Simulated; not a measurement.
Method: DFT PBE, scalar-relativistic, plane waves, PAW. Settings: cutoff 420 eV, Γ-centred meshes no coarser than 0.19 Å⁻¹ for metals and 0.3 Å⁻¹ for insulators (2π included), Gaussian smearing.

These are static lattice energies at zero pressure. Only the structures computed here compete, so a lower one can exist. The k mesh leaves about 4 meV/atom of noise in metals. No run is spin-polarised.

4 distinct structures were compared, and only named types are asked about.

(1) Which is lower for ZrSi, the CrB (Zr on Cr sites) or the CuAu (L1_0) structure, and by how much?

(2) Which is lower for ZrSi, the rock salt or the CrB (Zr on Cr sites) structure, and by how much?

(3) Which is lower for ZrSi, the rock salt or the CuAu (L1_0) structure, and by how much?

## Answers

(1) The CrB (Zr on Cr sites) structure, by 422 meV/atom. It takes 17.7 Å³/atom against 17.8.

(2) The CrB (Zr on Cr sites) structure, by 242 meV/atom. It takes 17.7 Å³/atom against 19.6.

(3) The rock salt structure, by 180 meV/atom. It takes 19.6 Å³/atom against 17.8.

Timing: 7 of the runs behind this (PBE cell relaxation; inputs of 2 to 4 atoms) needed 8.6 s to 2 min of wall time each (median 46 s), on one thread of Arm Neoverse N1 or Intel Xeon Platinum 8488C (Sapphire Rapids), where recorded. Some hosts were shared with other jobs. The program was a development build.
